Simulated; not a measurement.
**Structure search for TmB4**

Theory: DFT PBE, scalar-relativistic, plane waves, PAW, and for the lanthanide a 4f-in-core norm-conserving potential. Settings: cutoff 690 eV, Γ-centred meshes spaced at most about 0.3 Å⁻¹, and about 0.25 Å⁻¹ or finer for metals (2π included), Gaussian smearing. No spin polarisation.

Energies over the elements count from the elements' standard structures at the same level, with no fitted energy shifts.

All energies are static (0 K, no zero-point motion). Only the structures computed here compete, so a lower one can exist.

Invented guesses and database cells were relaxed alike, and ends that match in structure were merged. ΔE counts from the first row. Coordination counts B atoms around Tm (those within 1.25 times the shortest such distance or 1.15 times the sum of covalent radii, 1.27 where that leaves under three; a plus sign parts nearer from farther groups). The ends were matched against large subsets of the Crystallography Open Database and the Materials Project, so a missing match doesn't prove that a structure is unreported.

```csv
#,reached from,type and space group,atoms,Å³/atom,coordination,ΔE (meV/atom),gap on mesh (eV),in databases
1,a Materials Project cell,P4/mbm (No. 127),20,9.9,Tm 18,0,0.00,Materials Project
2,"a relaxed cell, shaken at random and relaxed again",C2/m (No. 12),5,9.5,Tm 12,268,0.00,no match
3,random cell,Pmmm (No. 47),5,11.0,Tm 8+8,313,0.00,no match
4,random cell,R3m (No. 160),5,12.9,Tm 10+3,392,0.00,no match
5,"YbGa4 type (C2/m), changed on relaxing",I4/mmm (No. 139),5,8.8,Tm 16+2,481,0.00,no match
6,"a relaxed cell, shaken at random and relaxed again",R3m (No. 160),5,9.5,Tm 16,498,0.00,no match
7,"ScAg4 type (I4/m), changed on relaxing",I4/mmm (No. 139),5,10.4,Tm 8+8,984,0.00,no match
8,random cell,F-43m (No. 216),5,10.5,Tm 12,1182,0.00,no match
9,Mn4N type (Pm-3m),Pm-3m (No. 221),5,10.0,Tm 12+8,1370,0.00,no match
10,MnGa4 type (Im-3m),Im-3m (No. 229),5,16.1,Tm 8,3026,0.00,no match
11,random cell,Fd-3m (No. 227),10,28.2,Tm 4,4308,0.00,no match
```

The lowest: Space group P4/mbm (No. 127), tetragonal, a = 7.045 Å, c = 3.986 Å. Around Tm lie 16 B at 2.71–2.82 Å and 2 B at 3.05 Å; B on a site of symmetry m2m is surrounded by 3 B at 1.70–1.73 Å, 4 Tm at 2.82 Å, 2 B at 3.02 Å and 2 Tm at 3.05 Å; B on a site of symmetry 4 has 1 B at 1.61 Å, 4 B at 1.74 Å, 1 B at 2.37 Å and 4 Tm at 2.71 Å; B on a site of symmetry m is surrounded by 5 B at 1.70–1.80 Å, 1 B at 2.55 Å and 4 Tm at 2.71–2.81 Å. Its energy over the elements is −0.57 eV/atom. A negative formation energy is needed for stability but isn't enough: competing phases decide. Materials Project cells can be hypothetical, and an observed structure of this formula, if there is one, may be missing.

```cif
data_structure
_symmetry_space_group_name_H-M 'P4/mbm'
_symmetry_Int_Tables_number 127
_cell_length_a 7.0455
_cell_length_b 7.0455
_cell_length_c 3.9860
_cell_angle_alpha 90.000
_cell_angle_beta 90.000
_cell_angle_gamma 90.000
_cell_volume 197.86
loop_
_atom_site_label
_atom_site_type_symbol
_atom_site_symmetry_multiplicity
_atom_site_Wyckoff_symbol
_atom_site_fract_x
_atom_site_fract_y
_atom_site_fract_z
_atom_site_occupancy
Tm1 Tm 4 g 0.68121 0.18121 0.00000 1
B1 B 4 h 0.41335 0.08665 0.50000 1
B2 B 4 e 0.50000 0.50000 0.79760 1
B3 B 8 j 0.82324 0.96146 0.50000 1
```

The second: Space group C2/m (No. 12), monoclinic, a = 3.220 Å, b = 5.502 Å, c = 5.392 Å, β = 97.4°. Tm has 12 B at 2.60–2.71 Å; B is surrounded by 5 B at 1.79–1.94 Å, 1 B at 2.59 Å and 3 Tm at 2.60–2.71 Å. Counting B atoms around Tm, the first has Tm 18 and the second has Tm 12. The first holds B–B bonds in all directions (shortest 1.61 Å); the second holds B–B nets (shortest 1.79 Å). Shaken at random and relaxed again, row 7 falls into row 2, 0.72 eV/atom lower, so it is a saddle point or a shallow minimum. Shaken at random and relaxed again, row 9 falls into row 6, 0.87 eV/atom lower, so it is a saddle point or a shallow minimum. Cells without such a test can be saddle points.

```cif
data_structure
_symmetry_space_group_name_H-M 'C2/m'
_symmetry_Int_Tables_number 12
_cell_length_a 3.2205
_cell_length_b 5.5024
_cell_length_c 5.3921
_cell_angle_alpha 90.000
_cell_angle_beta 97.387
_cell_angle_gamma 90.000
_cell_volume 94.76
loop_
_atom_site_label
_atom_site_type_symbol
_atom_site_symmetry_multiplicity
_atom_site_Wyckoff_symbol
_atom_site_fract_x
_atom_site_fract_y
_atom_site_fract_z
_atom_site_occupancy
Tm1 Tm 2 a 0.00000 0.00000 0.00000 1
B1 B 8 j 0.39545 0.82992 0.64606 1
```

Some structure types and database cells were kept out of the candidates from the start, so a known form may be missing.

The lanthanide is trivalent by construction, without f bands, f moments or other valences. The reference runs of the other elements, and any phases without the lanthanide, used 420 eV, which shifts energies against them by under 10 meV/atom. The lanthanide's reference is the lowest of its hcp, dhcp and fcc cells.
